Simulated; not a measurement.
**CdS$_{2}$: zone-centre modes**

The calculation used DFT PBE, scalar-relativistic, plane waves, PAW. Plane waves to 420 eV; Γ-centred k mesh 4×4×4; fixed occupations. No spin polarisation. Phonons by linear response, acoustic sum rule imposed.

The cell, relaxed at this level:
```xyz
12
Lattice="6.4027 0.0000 0.0000 0.0000 6.4027 0.0000 0.0000 0.0000 6.4027" Properties=species:S:1:pos:R:3 pbc="T T T"
Cd    3.2013    3.2013    0.0000
Cd    3.2013    0.0000    3.2013
Cd    0.0000    3.2013    3.2013
Cd    0.0000    0.0000    0.0000
S     0.6047    5.7980    2.5966
S     5.7980    2.5966    0.6047
S     2.5966    0.6047    5.7980
S     3.8061    3.8061    3.8061
S     5.7980    0.6047    3.8061
S     0.6047    3.8061    5.7980
S     3.8061    5.7980    0.6047
S     2.5966    2.5966    2.5966
```

It was relaxed at this level from a Materials Project cell. The run warned that its linear response isn't converged on this k mesh, so dielectric tensors, Born charges and infrared intensities are rough, and the frequencies may be too.

Task: Is this structure stable against zone-centre distortions?

Result: Yes, at Γ: no optical mode is imaginary. Strains and other wave vectors aren't tested by this run.

Task: List the optical modes at Γ without the LO field (i marks imaginary ones).

Result:
| frequency (cm⁻¹) | degeneracy | IR intensity of the level ((D/Å)²/amu) |
| --- | --- | --- |
| 49 | 3 | 0.07 |
| 53 | 2 | 0.00 |
| 70 | 1 | 0.00 |
| 81 | 3 | 1.53 |
| 136 | 3 | 39.10 |
| 145 | 1 | 0.00 |
| 174 | 3 | 11.28 |
| 190 | 2 | 0.00 |
| 204 | 3 | 0.00 |
| 214 | 3 | 4.04 |
| 229 | 2 | 0.00 |
| 231 | 3 | 0.00 |
| 475 | 3 | 0.00 |
| 477 | 1 | 0.00 |

The PBE phonon run behind this took 17 min of wall time on one thread of Intel Xeon at 2.7 GHz, with a peak memory of 2.5 GiB. Launch command: `dft run input.yaml --threads 1 --pin off --max-ram 2560MiB --backend cpu --events-out ev --progress --plain --runs-dir out`. The host was shared with other jobs. The program was a development build.
